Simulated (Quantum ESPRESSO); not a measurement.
Runs of Quantum ESPRESSO 7.5 on SiO2. The structure is tetragonal, space group P4_2/mnm (No. 136). Conventional cell: a = 4.233 Å, b = 4.233 Å, c = 2.693 Å, α = 90.00°, β = 90.00°, γ = 90.00°. Around Si (site symmetry mmm) lie 6 O at 1.78 to 1.84 Å. Around O (site symmetry m2m) lie 3 Si at 1.78 to 1.84 Å. The cell comes from a database or a generator and needn't be the stable form of this composition.

```csv
task,level,potentials or basis,cutoff (eV),gap on the mesh (eV),pressure (GPa),V0 of scaled cells (Å³/atom),B0 (GPa),largest force (eV/Å)
single point,PBEsol,GBRV 1.5 PBEsol,612,5.02,-6.4,-,-,0.03
equation of state,PBEsol,GBRV 1.5 PBEsol,612,-,-,7.88,317,-
equation of state,PBE,SSSP 1.3 efficiency PBE,748,-,-,(a),299,-
band structure,PBEsol,GBRV 1.5 PBEsol,612,5.02,-6.4,-,-,0.03
```

Alike in all rows: no spin polarisation; cell as given; k mesh 6 × 6 × 10; smearing fermi-dirac 0.05 eV.

**Question.** Fill in the values left out.

**Answer.** (a) 8.06.

Caveats: the cell was scaled at fixed shape and fractional positions, which overstates the stiffness of a crystal with free parameters, most of all of layers and chains (some runs).

A k mesh can miss the band edges.

Wall-clock times with 6 atoms in the input: PBEsol single point, 24 s; PBEsol band structure, 43 s; PBEsol equation of state, 2.4 min; PBE equation of state, 9 min. They ran on 2 MPI ranks of AMD EPYC 7571 or Arm Neoverse V2. The times give a sense of scale, and aren't a controlled comparison. The hosts were shared, so the times are rough.
